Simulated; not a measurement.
# NbIr (P4/mmm): further runs

Aim: see how the results for NbIr move with the level of theory and the settings. Levels: RPBE, PBE. Tasks: relaxation of cell and atoms, single point.

All numbers are computed with an electronic-structure code; they aren't measurements. Logs are shortened: lines on timing, memory, paths and dates and some standing lists are left out, and cuts for length are marked.

## (1) Starting point

It takes space group P4/mmm (No. 123, tetragonal). Conventional cell: a = 2.850 Å, b = 2.850 Å, c = 3.861 Å, α = 90.00°, β = 90.00°, γ = 90.00°. Ir (site symmetry 4/mmm) has 8 Nb at 2.79 Å and 4 Ir at 2.85 Å as nearest neighbours. Nb (site symmetry 4/mmm) has 8 Ir at 2.79 Å and 4 Nb at 2.85 Å as nearest neighbours.

## (2) Relaxation of cell and atoms, RPBE

input.yaml

```yaml
crystal:
  lattice:
    - [2.850347435, 0.0, 0.0]
    - [0.0, 2.850347435, 0.0]
    - [0.0, 0.0, 3.861]
  atoms:
    - { symbol: Ir, position: [0.0, 0.0, 0.0] }
    - { symbol: Nb, position: [0.5, 0.5, 0.5] }
hamiltonian:
  xc: rpbe
  pseudopotentials: { kind: paw }
kpoints:
  mp_grid: { grid: [9, 9, 7] }
scf:
  occupations: { method: fermi_dirac, width: 0.05 }
output:
  forces: true
  stress: true
  eigenvalues: true
relax:
  f_tol: 0.01
  max_steps: 40
  cell: { stress_tol: 0.05 }
```

Potentials or basis: built-in PAW.

On the command line:

```console
dft run input.yaml --threads 2 --pin off --max-ram 5632MiB --backend cpu --events-out ev --progress --plain --runs-dir out
```

What it wrote:

```text
Warning: RAYON_NUM_THREADS=2 ignored (pool sized by the plan → 2); use --threads N
Engine: dft, aarch64-unknown-linux-gnu
Pseudopotentials: kind: paw
Pseudopotential: Ir, paw, valence charge 17, recommended cutoff 420 eV (normal), Ir.paw
Pseudopotential: Nb, paw, valence charge 13, recommended cutoff 420 eV (normal), Nb.paw
Functional definition: RPBE
  parameter kappa = 0.804
  parameter beta = 0.06672455060314922
  exchange = rpbe_x(kappa = kappa, mu = beta*pi^2/3)
  correlation = pbe_c(beta = beta)
Crystal: 2 atoms, lattice volume = 31.369 Å³
Basis set: ecut = 420 eV, 625 PW (Γ), exchange–correlation on 40×40×54 points (8 copies of the dense FFT grid, shifted against one another)
Bands: 19, of which v1, the nominal top of the filled ones, is band 15 counted from 1 (14 counted from 0)
Symmetry: 16 space group operations
Space group: P4/mmm (ITA 123), of the structure as read, at distance tolerance 3.2e-5 Å
k-points: 60 of 567
Non-local potential: Ir, projectors of the file, l = 0: 3, l = 1: 2, l = 2: 2, l = 3: 1
Non-local potential: Nb, projectors of the file, l = 0: 3, l = 1: 2, l = 2: 2, l = 3: 1
PAW form: soft (Blöchl's): semilocal exchange-correlation on the pseudo side does not see the compensation charge
PAW frozen core: Ir, regenerated for the run's functional, and the local potential with it (the file was generated under x = pbe(κ = 0.804, μ = 0.2195149727645171), c = pbe(β = 0.06672455060314922))
PAW frozen core: Nb, regenerated for the run's functional, and the local potential with it (the file was generated under x = pbe(κ = 0.804, μ = 0.2195149727645171), c = pbe(β = 0.06672455060314922))
PAW one-centre angular grid: Ir, 590 points (default); XC on 64 Gauss nodes
PAW one-centre angular grid: Nb, 590 points (default); XC on 64 Gauss nodes
Initial density: superposition of atomic densities (neutral atoms: chi_scale 0, normalization atom), corrected by the library's trained network
Initial wavefunctions: pseudopotential atomic-orbital guess
Functional: x = rpbe, c = pbe(β = 0.06672455060314922)
SCF iter   1: F=—  HF=-16508.969847 eV  |F-HF|=—  |Δ(HF+E_count)|=         —  Δρ=6.58e-3  dr2=1.22e-2  ethr=1.77e-3  ⟨swp⟩=4.3  Hψ=4595  notcnv=0
preconditioner: auto → none  [metal: Δε(μ)=0.056 eV  Ē_g=5.702 eV  σ=0.050 eV  W_gap=0.27  n_scr=6 (ndim 8)  ℏωp=24.8 eV  f_vac=0.000  D(μ)=1.99/eV (n_scr^D=20)  sad-step TF]
SCF iter   2: F=—  HF=-16508.969911 eV  |F-HF|=—  |Δ(HF+E_count)|=   6.44e-5  Δρ=3.66e-3  dr2=3.70e-3  ethr=4.06e-5  ⟨swp⟩=1.9  Hψ=1773  notcnv=0
SCF iter   3: F=—  HF=-16508.969473 eV  |F-HF|=—  |Δ(HF+E_count)|=   4.38e-4  Δρ=3.16e-4  dr2=3.60e-5  ethr=1.23e-5  ⟨swp⟩=2.0  Hψ=1465  notcnv=0
SCF iter   4: F=—  HF=-16508.969436 eV  |F-HF|=—  |Δ(HF+E_count)|=   3.67e-5  Δρ=7.59e-5  dr2=2.31e-6  ethr=1.20e-7  ⟨swp⟩=2.2  Hψ=1597  notcnv=0
iter 5 did not close the SCF: its close was put off for the readings that it lacked (scf_convergence_deferred on its scf_iter line)
SCF iter   5: F=-16508.969436 eV  HF=-16508.969436 eV  |F-HF|=4.49e-9  |Δ(HF+E_count)|=   6.66e-7  Δρ=2.25e-5  dr2=5.77e-8  ethr=7.70e-9  ⟨swp⟩=2.2  Hψ=1710  notcnv=0
SCF iter   6: F=-16508.969436 eV  HF=-16508.969436 eV  |F-HF|=6.98e-10  |Δ(HF+E_count)|=   2.32e-8  Δρ=3.20e-6  dr2=1.82e-9  ethr=1.92e-10  ⟨swp⟩=2.2  Hψ=3721  notcnv=0
SCF 1 converged in 6 iterations: F = -16508.969436 eV  dr2 = 1.82e-9
relax step   1: F+E_penalty+E_count = -16508.96943577 eV  Δ(F+E_penalty+E_count) = +0.000e0 eV  max|allowed force component| = 1.578e-30 eV/Å  Δτ_max = 0.0000 Å  P = +9.828 GPa  Ω = 31.369 Å³  (6 SCF iters, dr2 threshold 1.00e-7 eV, accepted)
Crystal: 2 atoms, lattice volume = 35.111 Å³
Basis set: ecut = 420 eV, 673 PW (Γ), exchange–correlation on 40×40×54 points (8 copies of the dense FFT grid, shifted against one another)
Initial density: handed on by an earlier stage of this run
Initial wavefunctions: those handed on with the density
iter 1 solved again at ethr=3.98e-4 eV; its pass at ethr=3.10e-3 eV (dr2=1.20e-1 eV) is discarded
SCF iter   1: F=—  HF=-16508.875612 eV  |F-HF|=—  |Δ(HF+E_count)|=         —  Δρ=1.35e-2  dr2=1.20e-1  ethr=3.98e-4  ⟨swp⟩=1.0  Hψ=6250  notcnv=0
preconditioner: auto → Kerker (q_TF=auto, 2.658 Å⁻¹)  [metal: Δε(μ)=0.009 eV  Ē_g=5.023 eV  σ=0.050 eV  W_gap=0.05  n_scr=14 (ndim 8)  ℏωp=23.4 eV  f_vac=0.000  D(μ)=2.07/eV (n_scr^D=20)]
SCF iter   2: F=—  HF=-16508.866374 eV  |F-HF|=—  |Δ(HF+E_count)|=   9.24e-3  Δρ=6.60e-3  dr2=2.89e-2  ethr=3.98e-4  ⟨swp⟩=1.0  Hψ=1140  notcnv=0
SCF iter   3: F=—  HF=-16508.863903 eV  |F-HF|=—  |Δ(HF+E_count)|=   2.47e-3  Δρ=7.93e-4  dr2=1.72e-4  ethr=9.63e-5  ⟨swp⟩=1.9  Hψ=1267  notcnv=0
SCF iter   4: F=—  HF=-16508.863888 eV  |F-HF|=—  |Δ(HF+E_count)|=   1.53e-5  Δρ=1.84e-4  dr2=2.14e-5  ethr=5.73e-7  ⟨swp⟩=2.0  Hψ=1579  notcnv=0
SCF iter   5: F=—  HF=-16508.863885 eV  |F-HF|=—  |Δ(HF+E_count)|=   3.26e-6  Δρ=4.59e-5  dr2=9.25e-7  ethr=7.14e-8  ⟨swp⟩=2.2  Hψ=1502  notcnv=0
SCF iter   6: F=-16508.863884 eV  HF=-16508.863884 eV  |F-HF|=9.16e-9  |Δ(HF+E_count)|=   2.05e-7  Δρ=1.18e-5  dr2=4.58e-8  ethr=6.67e-10  ⟨swp⟩=5.0  Hψ=4512  notcnv=0
the search or the solves at the SCF's close seem to have found levels that the self-consistency loop had missed (the run counts 1). By its estimate they hold under 1e-12 electrons; where the run keeps them, the occupations were computed again with them
SCF 2 converged in 6 iterations: F = -16508.863884 eV  dr2 = 4.58e-8
[... 22 lines left out ...]
iter 5 did not close the SCF: its close was put off for the readings that it lacked (scf_convergence_deferred on its scf_iter line)
SCF iter   5: F=-16509.004385 eV  HF=-16509.004385 eV  |F-HF|=1.27e-9  |Δ(HF+E_count)|=  8.26e-10  Δρ=1.76e-6  dr2=1.50e-9  ethr=3.57e-11  ⟨swp⟩=2.1  Hψ=1957  notcnv=0
SCF iter   6: F=-16509.004385 eV  HF=-16509.004385 eV  |F-HF|=0.00e0  |Δ(HF+E_count)|=  1.31e-10  Δρ=1.96e-7  dr2=9.67e-12  ethr=4.99e-12  ⟨swp⟩=1.0  Hψ=2638  notcnv=0
SCF 4 converged in 6 iterations: F = -16509.004385 eV  dr2 = 9.67e-12
relax step   4: F+E_penalty+E_count = -16509.00438478 eV  Δ(F+E_penalty+E_count) = -7.578e-4 eV  max|allowed force component| = 2.008e-28 eV/Å  Δτ_max = 0.0000 Å  P = -0.006 GPa  Ω = 32.533 Å³  energy of the carried Pulay correction = -4.592e-4 eV  (6 SCF iters, dr2 threshold 2.00e-7 eV, accepted)
Initial wavefunctions: pseudopotential atomic-orbital guess (no wavefunctions were taken with the density)
iter 1 solved again at ethr=2.06e-8 eV; its pass at ethr=3.10e-3 eV (dr2=6.18e-6 eV) is discarded
SCF iter   1: F=—  HF=-16509.004809 eV  |F-HF|=—  |Δ(HF+E_count)|=         —  Δρ=2.21e-4  dr2=7.19e-7  ethr=2.06e-8  ⟨swp⟩=3.2  Hψ=7848  notcnv=0
preconditioner: auto → none  [metal: Δε(μ)=0.020 eV  Ē_g=5.454 eV  σ=0.050 eV  W_gap=0.10  n_scr=6 (ndim 8)  ℏωp=24.4 eV  f_vac=0.000  D(μ)=2.07/eV (n_scr^D=20)]
SCF iter   2: F=—  HF=-16509.004792 eV  |F-HF|=—  |Δ(HF+E_count)|=   1.71e-5  Δρ=1.09e-4  dr2=1.53e-7  ethr=2.40e-9  ⟨swp⟩=2.0  Hψ=1860  notcnv=0
SCF iter   3: F=—  HF=-16509.004800 eV  |F-HF|=—  |Δ(HF+E_count)|=   7.93e-6  Δρ=8.12e-6  dr2=4.20e-9  ethr=5.11e-10  ⟨swp⟩=2.7  Hψ=2032  notcnv=0
SCF iter   4: F=—  HF=-16509.004800 eV  |F-HF|=—  |Δ(HF+E_count)|=   3.72e-8  Δρ=1.89e-6  dr2=2.01e-10  ethr=1.40e-11  ⟨swp⟩=3.0  Hψ=2083  notcnv=0
iter 5 did not close the SCF: its close was put off for the readings that it lacked (scf_convergence_deferred on its scf_iter line)
SCF iter   5: F=-16509.004800 eV  HF=-16509.004800 eV  |F-HF|=3.64e-12  |Δ(HF+E_count)|=   1.66e-9  Δρ=9.24e-8  dr2=3.15e-12  ethr=1.00e-12  ⟨swp⟩=1.0  Hψ=1140  notcnv=0
SCF iter   6: F=-16509.004800 eV  HF=-16509.004800 eV  |F-HF|=0.00e0  |Δ(HF+E_count)|=    0.00e0  Δρ=2.65e-8  dr2=9.44e-14  ethr=1.00e-12  ⟨swp⟩=3.8  Hψ=4420  notcnv=0
SCF 5 converged in 6 iterations: F = -16509.004800 eV  dr2 = 9.44e-14
relax step   5: F+E_penalty+E_count = -16509.00480011 eV  Δ(F+E_penalty+E_count) = -4.153e-4 eV  max|allowed force component| = 1.764e-28 eV/Å  Δτ_max = 0.0000 Å  P = -0.019 GPa  Ω = 32.533 Å³  stress off target by 4.90e-2 GPa  SCF on the basis re-selected at this cell (its energy is not comparable with the rows above)  (6 SCF iters)
basis re-selected at this cell: Δ(F+E_penalty+E_count) = -4.153e-4 eV, ΔP = -0.013 GPa vs the last step (what re-selecting the basis moved, of the pressure what is left beyond the Pulay correction that the steps carried, after the strain that the cell walked since its last selection, with what the two solves' SCF thresholds leave and, on support functions, any second-order correction that the steps lacked; it is no measure of the basis error at this ecutwfc). This SCF's stress stands 4.90e-2 GPa from its target on what of the cell is left free (relax.cell.stress_tol is 5.00e-2 GPa) and its largest allowed force component is 1.76e-28 eV/Å (relax.f_tol is 1.00e-2 eV/Å): within both
SCF converged after 6 iterations
Free energy (F): -16509.004800 eV
Harris-Foulkes:  -16509.004800 eV  (|F-HF|=0.00e0)
Internal energy: -16508.988013 eV  (E = F + TS)
E sigma→0 (E₀):  -16508.996406 eV
Entropy (-TS):   -0.016787 eV (-8.394 meV/atom)
Fermi energy:    20.950353 eV
--- Per-component energies (eV) ---
  E_band       = -184.104351
  E_kinetic    = 1016.118976
  E_local      = -1916.218720  (includes V_loc(G=0)·N_el)
  E_nonlocal   = 189.610413
  E_hartree    = 688.426134
  E_xc         = -444.185521
  E_vxc        = -513.180126  (∫ρ·V_xc dr)
  E_paw        = -12316.194372  (= ΣΔE_a)
  E_vpaw       = -337.287249  (= ΣTr[D̂ρ^β])
  E_aug_tail   = 0.000080  (compensation charges beyond the density's cutoff)
  E_ewald      = -3726.427552
  E_core_change = -0.117450  (= ΣΔE_core)
  E_smearing   = -0.016787  (= −TS)
  E_closure    = 0.000000  (closes the sum)
  Σ components = -16509.004800   (vs F -16509.004800, Δ=0.00e0)
--- Forces (eV/Å), atoms counted from 1 ---
  atom   1  Ir     0.00000000     0.00000000     0.00000000
  atom   2  Nb    -0.00000000     0.00000000     0.00000000
  max |Σ_I F_I| component: 2.18e-28 eV/Å
--- Stress (GPa, compression-positive) ---
       -0.004721      -0.000000       0.000000
       -0.000000      -0.004721      -0.000000
        0.000000      -0.000000      -0.049004
  P = ⅓ Tr σ = -0.0195 GPa (-0.195 kbar)
--- Band table (eV; the first three rows and the last of 60) ---
  k-point 0: bands = ["-70.9417", "-33.9484", "-27.8614", "-27.7140", "-27.7140", "-10.0338", "-9.5416", "-9.5416", "12.7235", "15.3592", "15.7736", "18.8484", "18.8484", "20.0407", "20.7307", "22.3818", "24.5699", "25.2307", "25.2404"]
  k-point 1: bands = ["-70.9416", "-33.9495", "-27.8593", "-27.7139", "-27.7139", "-10.0500", "-9.5427", "-9.5427", "13.0034", "15.5266", "15.8835", "18.9701", "18.9701", "19.7997", "20.7678", "21.9687", "23.8380", "24.7126", "24.7126"]
  k-point 2: bands = ["-70.9416", "-33.9519", "-27.8544", "-27.7136", "-27.7136", "-10.0860", "-9.5453", "-9.5453", "13.7562", "15.9591", "16.1792", "19.2282", "19.2957", "19.2957", "20.6967", "20.8550", "22.6852", "23.6740", "23.6740"]
  k-point 59: bands = ["-70.9232", "-33.7589", "-27.9102", "-27.9097", "-27.8200", "-10.2859", "-10.2850", "-9.9006", "16.5412", "17.2069", "17.4647", "17.6116", "18.9348", "19.1688", "20.1495", "22.3003", "23.4875", "26.1618", "27.4335"]
--- Relaxed structure (4 steps of the walk, 3 accepted, 1 SCFs on fresh bases) ---
  F+E_penalty+E_count = -16509.00480011 eV   max|allowed force component| = 1.764e-28 eV/Å   (the final SCF, on the basis selected at the relaxed cell)
  cell:  # Å, volume = 32.5327 Å³
    - [2.879312959489138, 2.1757876043323272e-35, 0.0]
    - [2.1757876043323272e-35, 2.879312959489138, 0.0]
    - [0.0, 0.0, 3.9241263140699725]
  atoms:
    - { symbol: Ir, position: [-2.513455854232436e-88, 2.6393848528372966e-37, 0.0] }
    - { symbol: Nb, position: [0.5, 0.5, 0.5000000000000001] }
```

Wall time 5.7 s (2 threads of Arm Neoverse V1, shared host); peak memory 0.34 GiB.

What came out:

```
Free energy                            : -16509.0048 eV
Relaxed volume                         : 16.27 Å³/atom
Relaxed cell                           : a = 2.879 Å, b = 2.879 Å, c = 3.924 Å, α = 90.00°, β = 90.00°, γ = 90.00°
Space group after relaxing (to 0.05 Å) : P4/mmm (No. 123)
Energy gained by relaxing              : 17.7 meV/atom
Ionic steps                            : 4
Pressure after relaxing                : 0.0 GPa
Band gap on the k mesh                 : none (metal or under the smearing width)
```

The path:
| step | energy change (eV) | largest force (eV/Å) | volume (Å³) |
| --- | --- | --- | --- |
| 1 | 0.0000 | 0.0000 | 31.37 |
| 2 | -0.0342 | 0.0000 | 32.70 |
| 3 | -0.0349 | 0.0000 | 32.53 |
| 4 | -0.0354 | 0.0000 | 32.53 |

Final structure:
```
Ir Nb
1.0
     2.87931    0.00000    0.00000
     0.00000    2.87931    0.00000
     0.00000    0.00000    3.92413
Ir Nb
1 1
Direct
  0.00000 0.00000 0.00000
  0.50000 0.50000 0.50000
```

Caveat: the plane-wave basis is chosen anew once the cell has moved, so the energies of steps on either side of that aren't comparable; the PAW data sets come from PBE, with cores solved anew for the run's functional, which leaves a small shift of forces and pressure.

## (3) Single point, PBE

Changes to input.yaml since step 2:

```diff
@@ -9,3 +9,3 @@
 hamiltonian:
-  xc: rpbe
+  xc: pbe
   pseudopotentials: { kind: paw }
@@ -15,2 +15,4 @@
   occupations: { method: fermi_dirac, width: 0.05 }
+basis:
+  ecutwfc: "500 eV"
 output:
@@ -19,5 +21 @@
   eigenvalues: true
-relax:
-  f_tol: 0.01
-  max_steps: 40
-  cell: { stress_tol: 0.05 }
```

Potentials or basis: built-in PAW.

On the command line:

```console
dft run input.yaml --threads 2 --pin off --max-ram 5632MiB --backend cpu --events-out ev --progress --plain --runs-dir out
```

Wall time 1.3 s (2 threads of Arm Neoverse V1, shared host); peak memory 0.34 GiB.

Results (log left out):

```
Free energy            : -16488.6566 eV
Pressure               : 6.2 GPa
Band gap on the k mesh : none (metal or under the smearing width)
```

Stress tensor (GPa, compression positive):
```
5.45 0.00 0.00
0.00 5.45 0.00
0.00 0.00 7.79
```

Levels at points of the mesh, in eV from the Fermi level:
| k point | band 13 | band 14 | band 15 | band 16 | band 17 | band 18 |
| --- | --- | --- | --- | --- | --- | --- |
| (0.00, 0.00, 0.00) | -2.25 | -0.94 | -0.27 | 1.53 | 3.86 | 4.46 |

## (4) Single point, PBE

Changes to input.yaml since step 3:

```diff
@@ -12,7 +12,5 @@
 kpoints:
-  mp_grid: { grid: [9, 9, 7] }
+  mp_grid: { grid: [5, 5, 4] }
 scf:
   occupations: { method: fermi_dirac, width: 0.05 }
-basis:
-  ecutwfc: "500 eV"
 output:
@@ -21 +19,5 @@
   eigenvalues: true
+  write_density: true
+  write_potential: true
+  elf: true
+  volumetric_format: npy
```

On the command line:

```console
dft run input.yaml --threads 2 --pin off --max-ram 5632MiB --backend cpu --events-out ev --progress --plain --runs-dir out
```

Wall time 0.66 s (2 threads of Arm Neoverse V1, shared host); peak memory 0.28 GiB.

It converged, with:

```
Free energy            : -16488.6579 eV
Pressure               : 7.2 GPa
Band gap on the k mesh : none (metal or under the smearing width)
```

Stress tensor (GPa, compression positive):
```
7.82 0.00 0.00
0.00 7.82 0.00
0.00 0.00 5.90
```

Levels at points of the mesh, in eV from the Fermi level:
| k point | band 12 | band 13 | band 14 | band 15 | band 16 | band 17 | band 18 | band 19 |
| --- | --- | --- | --- | --- | --- | --- | --- | --- |
| (0.00, 0.00, 0.00) | -2.41 | -2.41 | -1.16 | -0.42 | 1.34 | 3.68 | 4.22 | 4.30 |
| (0.00, 0.00, -0.50) | -2.72 | -2.12 | -1.47 | -1.47 | -0.18 | 0.78 | 1.58 | 1.58 |

Caveat: the k mesh is coarse (spacing up to 0.44 Å⁻¹), so the values aren't converged. The run has no spin-orbit coupling, so splittings on Ir are missing.

## (5) Summary

```tsv
task	level	cell	k mesh	cutoff (eV)	mesh quality	gap on the mesh (eV)	pressure (GPa)
relaxation of cell and atoms	RPBE	relaxed	9 × 9 × 7	420	not flagged	none	0.0
single point	PBE	as given	9 × 9 × 7	500	not flagged	none	6.2
single point	PBE	as given	5 × 5 × 4	420	coarse	none	7.2
```

Alike in all rows: potentials or basis built-in PAW; no spin polarisation; smearing fermi-dirac 0.05 eV.

Caveats: some runs use coarse meshes; the plane-wave basis is chosen anew once the cell has moved, so the energies of steps on either side of that aren't comparable (some runs); the PAW data sets come from PBE, with cores solved anew for the run's functional, which leaves a small shift of forces and pressure (some runs).

Total energies depend on the potentials used, so only differences within one code and one set of settings carry meaning.
